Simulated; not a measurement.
## TiPd: enthalpy against pressure

TiPd, Pm-3m, a = 3.176 Å. The structure is a COD entry; whether it is the stable form wasn't checked. The program: PBE, PAW, 420 eV, Γ-centred 14×14×14 mesh on 2 atoms, Gaussian smearing 0.10 eV; no spin polarisation. Cell and atoms are relaxed at each pressure, and no other structure is tried, so the rows at high pressure may lie past a change of phase. y is the enthalpy over the state at zero pressure; there V0 = 16.015 Å³/atom. The pressures are the targets, met within 0.01 GPa.

```tsv
P (GPa)	y (eV/atom)
-2.0	-0.2012
0.0	0.0000
2.0	0.1986
5.0	0.4918
10.0	0.9696
20.0	?
40.0	3.6238
```

Problem. Fit y = c1 P + c2 P² + c3 P³ to the other rows, say what c1 and c2 mean, and predict the missing value.

Solution. Least squares on the rows shown. y = 0.099915 P − 0.00031677 P² + 2.0946×10⁻⁶ P³. Since dH/dP = V, c1 is V0: 0.099915 eV/GPa × 160.2 = 16.006 Å³ against 16.015; c2 = −V0/(2B0) gives B0 = 158 GPa, where a Birch–Murnaghan fit to the volumes of the same runs (not shown) gives 152 GPa. At P = 20.0 the fit asked for gives 1.8883 eV/atom. The run gave 1.8904 eV/atom, so the fit is 0.0021 eV/atom too low, 0.055 % of the span of the series, against an rms of 0.00007 eV/atom on the fitted rows. With a term in P⁴ added, a fit to the same known rows predicts 1.8909 eV/atom, so most of the miss is curvature that the known rows already hold.

Cost: 7 of the runs behind this (inputs of 2 atoms) took 14 to 18 s of wall time each (median 16 s), on one thread of Arm Neoverse V1 (where recorded). Of these: PBE cell relaxation, 18 s. Launch command of the longest: `dft run input.yaml --threads 1 --pin off --max-ram 2560MiB --backend cpu --events-out ev --progress --plain --runs-dir out`. Some hosts were shared, and the program was a development build.
